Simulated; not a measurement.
**CaZn2Sb2: how the axes shrink under pressure**

CaZn2Sb2, P-3m1, a = 4.411 Å, c = 7.343 Å. The structure is a COD entry; whether it is the stable form wasn't checked. The program: PBEsol, PAW, 420 eV, Γ-centred 12×12×6 mesh on 5 atoms, Gaussian smearing 0.10 eV; no spin polarisation. Cell and atoms are relaxed at each pressure, and no other structure is tried, so the rows at high pressure may lie past a change of phase. y = 100 ln(c/c0) with c0 = 7.3430 Å, so nearly a change in per cent. The pressures are the targets, met within 0.03 GPa.

| P (GPa) | y | 100 ln(a/a0) |
| --- | --- | --- |
| -3.0 | 3.02 | 2.00 |
| 0.0 | 0.00 | 0.00 |
| 3.0 | -2.27 | -1.57 |
| 8.0 | -5.26 | -3.56 |
| 15.0 | ? | ? |
| 30.0 | -13.29 | -8.85 |
| 60.0 | -18.85 | -13.31 |

Problem. Fit y = c1 P + c2 P² to the other rows, give the linear compressibility along c, and predict the missing y.

Solution. Least squares on the rows shown. y = −0.61616 P + 0.0050741 P². The linear compressibility along c is −c1/100 = 6.16 per TPa, against 4.02 along a from the same fit to the last column (its missing entry is -5.63): the crystal is softer along c at low pressure. The runs next to zero pressure give 8.84 and 5.98, so a parabola over the whole range misstates the start. With a term in P³ added, the coefficient of P becomes -0.8152, 32 % more, which shows how far this figure hangs on the form. At P = 15.0 the fit asked for gives -8.10. The run gave -8.51, so the fit is 0.41 too high, within the rms miss on the fitted rows (0.68).

Time and hardware: 7 of the runs behind this (inputs of 5 atoms) took 77 s to 2.8 min of wall time each (median 2.6 min), on 1 to 2 threads of AMD EPYC 7R32 (Zen 2) or Arm Neoverse V1. Of these: PBEsol cell relaxation, 77 s on 2 threads. Launch command of the longest: `dft run input.yaml --threads 1 --pin off --max-ram 2560MiB --backend cpu --events-out ev --progress --plain --runs-dir out`. The hosts were shared, and the program was a development build.
